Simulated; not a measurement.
# LaCuSeO: the gap from level to level

A database entry relaxed whole under r2SCAN at zero pressure (P4/nmm, No. 129):

```
La Cu Se O
1.0
     4.05641    0.00000    0.00000
     0.00000    4.05641    0.00000
     0.00000    0.00000    8.81675
La Cu Se O
2 2 2 2
Direct
  0.50000 0.00000 0.14035
  0.00000 0.50000 0.85965
  0.50000 0.50000 0.50000
  0.00000 0.00000 0.50000
  0.50000 0.00000 0.66698
  0.00000 0.50000 0.33302
  0.50000 0.50000 0.00000
  0.00000 0.00000 0.00000
```

Its volume is 18.13 Å³ an atom, -0.3 % against the entry's 18.19, a cell as deposited in COD (2002).

Single points on this cell with plane-wave PAW DFT (r2SCAN 500 eV, hybrids 420 eV; fermi-dirac occupations of width 0.020 eV; no moments): r2SCAN on a 8×8×4 Γ-centred mesh; r2SCAN with spin-orbit coupling on a 6×6×4 Γ-centred mesh; HSE06 on a 6×6×2 Γ-centred mesh; PBE0 on a 6×6×2 Γ-centred mesh.

Q: How do gap, pressure and charges move from level to level?

A: The runs give:

```csv
level,"gap (eV), or kind",pressure (GPa),Bader charge of La (e),Bader charge of Cu (e),Bader charge of Se (e),Bader charge of O (e)
r2SCAN,1.84,0.0,+2.03,+0.35,-1.04,-1.34
r2SCAN with spin-orbit coupling,1.79,0.0,+2.04,+0.35,-1.04,-1.35
HSE06,2.71,0.2,+2.08,+0.33,-1.04,-1.38
PBE0,3.41,0.2,+2.09,+0.33,-1.04,-1.38
```

Under r2SCAN the gap is 1.84 eV, over mesh and band path. HSE06 moves it by +0.87 eV and PBE0 by +1.57 eV; PBE0 keeps its exact exchange at long range, which widens the gap over HSE06's by 0.70 eV on their common mesh. Spin-orbit coupling moves the r2SCAN gap by -0.05 eV. The charge on La goes from +2.03 to +2.08 e under HSE06.

Caveats: the relaxation kept the start's symmetry; HSE06 is read on its mesh and at the zone's corners, PBE0 on its mesh alone; hybrid pressures are good to a few tenths of a GPa; pressure is positive in compression.

Time and hardware: 5 timed runs behind this (inputs of 8 atoms) took 68 s to 7.3 min of wall time each (median 3.2 min), on 2 threads of Intel Xeon Platinum 8488C (Sapphire Rapids). Launch command: `dft run input.yaml --threads 2 --pin off --max-ram 5632MiB --backend cpu --events-out ev --progress --plain --runs-dir out`. The hosts were shared with other jobs. The program was a development build.
